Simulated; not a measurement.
# CrN: the effect of functional

The system is CrN.

```
CELL_PARAMETERS angstrom
0.00000 2.22881 2.22881
2.22881 0.00000 2.22881
2.22881 2.22881 0.00000
ATOMIC_POSITIONS crystal
Cr 0.75000 0.75000 0.75000
N 0.00000 0.00000 0.00000
```

The cell comes from a database or a generator and needn't be the stable form of this composition.

The cell isn't the ideal one: volume scaled by 1.04.

Alike in all runs:

* Program: an electronic-structure code
* Task: single point
* Potentials or basis: built-in PAW
* k mesh: 10 × 10 × 10
* Occupations: fermi-dirac, width 0.05 eV
* Spin: collinear spin, ferromagnetic start
* Starting moments: [3.0, 0.0] μB

**Question.** One run gave: pressure -16.4 GPa; moment 1.96 μB. Which functional did it use?
A. PBEsol
B. r2SCAN
C. LDA

**Answer.** A.

| functional | cutoff | pressure (GPa) | moment (μB) |
| --- | --- | --- | --- |
| LDA | 420 eV (not typed: the program's choice for these potentials) | -23.3 | 1.86 |
| PBEsol | 420 eV (not typed: the program's choice for these potentials) | -16.4 | 1.96 |
| r2SCAN | 500 eV (not typed: the program's choice for these potentials) | -9.0 | 2.20 |

Caveats: a cell with one magnetic atom can't hold antiferromagnetic order, which such compounds often take; the PAW data sets come from PBE, with cores solved anew for the run's functional, which leaves a small shift of forces and pressure; the magnetic or orbital state may not be the lowest (some runs).

Wall-clock times with 2 atoms in the input: LDA single point, 4.1 s; PBEsol single point, 8.4 s; r2SCAN single point, 9.3 s. They ran on one thread of Intel Xeon at 2.3 GHz. Launch command: `dft run input.yaml --threads 1 --pin off --max-ram 3584MiB --backend cpu --events-out ev --progress --plain --runs-dir out`. The times give a sense of scale, and aren't a controlled comparison. The hosts were shared with other jobs. The program was a development build.
